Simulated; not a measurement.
NaTiO2:

```
Ti Na O
1.0
     1.50659    0.86983    5.39905
    -1.50659    0.86983    5.39905
     0.00000   -1.73966    5.39905
Ti Na O
1 1 2
Direct
  0.50000 0.50000 0.50000
  0.00000 0.00000 0.00000
  0.23620 0.23620 0.23620
  0.76380 0.76380 0.76380
```

The cell comes from a database or a generator and needn't be the stable form of this composition.

Base run:

```yaml
Program: an electronic-structure code
Functional: PBEsol
Potentials_or_basis: all-electron LAPW, scalar-relativistic
Cutoff: 339 eV (chosen from the basis error)
Basis_error_allowed: 0.002 eV/atom
k_mesh: 10 × 10 × 10
Occupations: fermi-dirac, width 0.05 eV
Spin: no spin polarisation
Hubbard_terms: Ti d U = 6 eV
```

Its results: pressure 0.9 GPa; largest force 0.109 eV/Å.

Problem. The run is repeated on the same cell with these changes: hubbard terms from Ti d U = 6 eV to none. What comes out?

Solution. Pressure -3.9 GPa; largest force 0.034 eV/Å.

Caveats: an odd number of electrons without spin polarisation forces a metal; a magnetic or distorted state may lie lower; U is the effective U less J, on atomic orbitals that reach past the spheres (some runs); U without spin polarisation on a metal has little footing (some runs); the density of states is complete only up to the lowest level of the last band computed (some runs).

Of two timed runs behind this (inputs of 4 atoms), the shorter took 25 s of wall time and the longer 32 s, on 2 threads of Arm Neoverse V2. Of these: PBEsol band structure, 25 s. Launch command: `dft run input.yaml --threads 2 --pin off --max-ram 8192MiB --backend cpu --events-out ev --progress --plain --runs-dir out`. The hosts were shared, and the program was a development build.
